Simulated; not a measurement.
# CaS: a single-point run

Wanted: a converged single-point run for CaS, and a check of what comes out. The structure is shown as the input types it.

The COD entry's cell or inner coordinates are ideal or old and differ from later refinements, so a difference from it is no clean test against experiment.

Computed with an electronic-structure code (DFT, LDA, all-electron LAPW, scalar-relativistic, unless a step's input says otherwise).

1 further run of the same task is left out (it didn't finish). Runs told in other sessions of the task aren't counted.

**1. The starting structure**

It takes space group Fm-3m (No. 225, cubic). Conventional cell: a = 5.686 Å, b = 5.686 Å, c = 5.686 Å, α = 90.00°, β = 90.00°, γ = 90.00°. Ca (site symmetry m-3m) is surrounded by 6 S at 2.84 Å. S (site symmetry m-3m) is surrounded by 6 Ca at 2.84 Å.

Structure file:

```cif
data_structure
_symmetry_space_group_name_H-M 'Fm-3m'
_symmetry_Int_Tables_number 225
_cell_length_a 5.6860
_cell_length_b 5.6860
_cell_length_c 5.6860
_cell_angle_alpha 90.000
_cell_angle_beta 90.000
_cell_angle_gamma 90.000
_cell_volume 183.83
loop_
_atom_site_label
_atom_site_type_symbol
_atom_site_symmetry_multiplicity
_atom_site_Wyckoff_symbol
_atom_site_fract_x
_atom_site_fract_y
_atom_site_fract_z
_atom_site_occupancy
Ca1 Ca 4 a 0.00000 0.00000 0.00000 1
S1 S 4 b 0.50000 0.00000 0.00000 1
```

**2. The calculation**

Input file input.yaml:

```yaml
crystal:
  lattice:
    - [0.0, 2.843, 2.843]
    - [2.843, 0.0, 2.843]
    - [2.843, 2.843, 0.0]
  atoms:
    - { symbol: Ca, position: [0.0, 0.0, 0.0] }
    - { symbol: S, position: [0.5, 0.5, 0.5] }
kpoints:
  mp_grid: { grid: [7, 7, 7] }
  band_path:
    path:
      - [0.0, 0.0, 0.0]
      - [0.5, 0.0, 0.5]
      - [0.625, 0.25, 0.625]
      - [0.375, 0.375, 0.75]
      - [0.0, 0.0, 0.0]
      - [0.5, 0.5, 0.5]
      - [0.5, 0.25, 0.75]
      - [0.5, 0.0, 0.5]
    npoints: 5
scf:
  occupations: { method: fermi_dirac, width: 0.01 }
  max_iter: 75
hamiltonian:
  xc: lda
  pseudopotentials: { kind: all_electron, lapw: { basis_error: 0.00025 } }
output:
  forces: true
  stress: true
  eigenvalues: true
magnetization:
  spin_polarized: true
  initial_magnetization: 40
```

The run is started by

```
> dft run input.yaml --threads 1 --pin off --max-ram 2048MiB --backend cpu --events-out ev --progress --plain --runs-dir out
```

Q: Will this input give a usable result? If not, why, and what should change?

The program finished normally, with warnings (seeded moment not kept). Its log warns: «the starting moments were not kept: the SCF closed with an absolute magnetisation of 3.2e-7 μB, where they sum to 40 μB in size (2 sites) ...»

In the input, magnetization.spin_polarized is true; magnetization.initial_magnetization is 40. A typed moment is only a start; here the run ends at the energy of the run without it (within 1 meV an atom), so the result stands.

No remedy is needed.

Timing: of two timed runs behind this (inputs of 2 atoms), the shorter took 6.6 s of wall time and the longer 34 s, on one thread of Arm Neoverse V1. The hosts were shared, and the program was a development build.
